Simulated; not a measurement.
**Rb3B12H12Br, one structure, two calculations**

Cell: a Materials Project structure (computed, not necessarily an observed phase), atoms as given.

Space group R-3m:H (No. 166); a = 10.3576, c = 11.6645 Å, γ = 120.00°.

| site | Wyckoff | site symmetry | x | y | z |
| --- | --- | --- | --- | --- | --- |
| Rb | 9e | .2/m | 0.1667 | 0.3333 | 0.3333 |
| B4 | 18h | .m | 0.4814 | 0.2407 | 0.3606 |
| B8 | 18h | .m | 0.9429 | 0.0571 | 0.1152 |
| H16 | 18h | .m | 0.1748 | 0.8252 | 0.6189 |
| H20 | 18h | .m | 0.0977 | 0.9023 | 0.8028 |
| Br | 3b | -3m | 0.0000 | 0.0000 | 0.5000 |

One atom of each set is listed; the run and its k-mesh use a cell of 28 atoms with edges of 7.13, 7.13, 7.13 Å.

First run. All values are calculated (DFT, PBE, plane waves and PAW, scalar-relativistic, 420 eV cutoff, Γ-centred 5×5×5 k-points, Fermi–Dirac smearing 0.05 eV), not measured.

```tsv
site	V_zz (10²¹ V/m²)	η
Rb	-2.52	0.19
B4	-0.66	0.03
B8	-0.75	0.03
H16	1.91	0.02
H20	1.94	0.04
Br	-1.86	0.00
```

Second run. The same atoms and settings, except that the functional is r2SCAN and the cutoff is 500 eV.

Task: Given the first result, estimate the second.

Result: 

```
site   V_zz     η  change of V_zz
  Rb  -2.76  0.16           -0.24
  B4  -0.65  0.03           +0.01
  B8  -0.74  0.02           +0.01
 H16   1.90  0.02           -0.01
 H20   1.93  0.05           -0.01
  Br  -1.30  0.00           +0.56
```

The largest change of V_zz is on Br, from -1.86 to -1.30. In per cent, |V_zz| changes by +10 on Rb, -1 on B, -1 on H, -30 on Br (all sites that start above 0.5).

Without spin–orbit coupling (the program notes it for Rb) the gradients can shift by some per cent, and by up to a factor of two, as the program warns.

Of two timed runs behind this (inputs of 28 atoms), the shorter needed 49 s of wall time and the longer 1.8 min, on one thread of Arm Neoverse V1. Launch command: `dft run input.yaml --threads 1 --pin off --max-ram 2560MiB --backend cpu --events-out ev --progress --plain --runs-dir out`. The hosts were shared, so the times are rough. The program was a development build.
